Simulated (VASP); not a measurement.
A run of VASP 6.6.1 is set up as follows.

File INCAR:

```
PREC = Accurate
ENCUT = 520
EDIFF = 1E-7
ISMEAR = -1
SIGMA = 0.02
LREAL = False
LASPH = True
NELM = 150
ALGO = Fast
ISIF = 2
LWAVE = False
LCHARG = False
ISPIN = 2
MAGMOM = 5 5 0 0 0 0 0 0 0 0
LORBIT = 11
LMAXMIX = 4
LDAU = True
LDAUTYPE = 2
LDAUL = 2 -1 -1
LDAUU = 4 0 0
LDAUJ = 0 0 0
LDAUPRINT = 1
GGA = PS
IBRION = 2
NSW = 80
EDIFFG = -0.01
LEFG = True
```

Contents of KPOINTS:

```
regular mesh
0
Gamma
  5 5 5
```

File POSCAR:

```
FeBiO3                                  
1.0
    2.7750490995      1.6021753446      4.5913100272
   -2.7750490995      1.6021753446      4.5913100272
    0.0000000000     -3.2043506891      4.5913100272
  Fe              Bi              O             
     2     2     6
Direct
     0.2226612629931338    0.2226612629931338    0.2226612629931338
     0.7226612629931339    0.7226612629931339    0.7226612629931339
     0.9992419229352086    0.9992419229352086    0.9992419229352086
     0.4992419229352086    0.4992419229352086    0.4992419229352086
     0.3888721486404665    0.5368673614407727    0.9364573039904247
     0.9364573039904247    0.3888721486404665    0.5368673614407727
     0.5368673614407727    0.9364573039904247    0.3888721486404665
     0.4364573039904249    0.0368673614407727    0.8888721486404666
     0.0368673614407727    0.8888721486404666    0.4364573039904249
     0.8888721486404666    0.4364573039904249    0.0368673614407727
```

Potentials or basis: VASP PAW PBE potentials, release 64 (Fe, Bi_d, O).

Command:

```console
$ cat potpaw_PBE.64/Fe/POTCAR potpaw_PBE.64/Bi_d/POTCAR potpaw_PBE.64/O/POTCAR > POTCAR
$ mpirun -np 1 vasp_std > vasp.out
```

**Question.** What does it give for the net moment?

**Answer.** 10.00 μB per cell.

**Question.** Estimate the energy gained by relaxing.

**Answer.** 0.8 meV/atom.

**Question.** Predict the band gap on the k mesh.

**Answer.** 1.32 eV, indirect (least direct gap 1.34 eV).

**Question.** Estimate the site moments.

**Answer.** Fe +4.30; Bi +0.02; O +0.19 μB.

Forces on the atoms (eV/Å):
```
Fe   0.000  0.000  0.005
Fe   0.000  0.000  0.005
Bi   0.000  0.000 -0.002
Bi   0.000  0.000 -0.002
O   -0.007 -0.005 -0.001
O    0.008 -0.004 -0.001
O   -0.001  0.009 -0.001
O    0.001  0.009 -0.001
O    0.007 -0.005 -0.001
O   -0.008 -0.004 -0.001
```

Caveat: the PAW data sets were made with another functional, which shifts forces and pressure a little; spin-orbit coupling is left out, which as a rule narrows the gap of such compounds by several tenths of an eV; an odd mesh through Γ misses points on the zone boundary, where band edges often lie; only a ferromagnetic start was run, and an antiferromagnetic order may lie lower in energy. The state reached can hang on the start; a lower one may exist.

Time and hardware: the PBEsol+U relaxation behind this (10 atoms in its input) needed 45 min of wall time on one MPI rank of AMD EPYC 7R43 (Zen 3). The host was shared with other jobs.
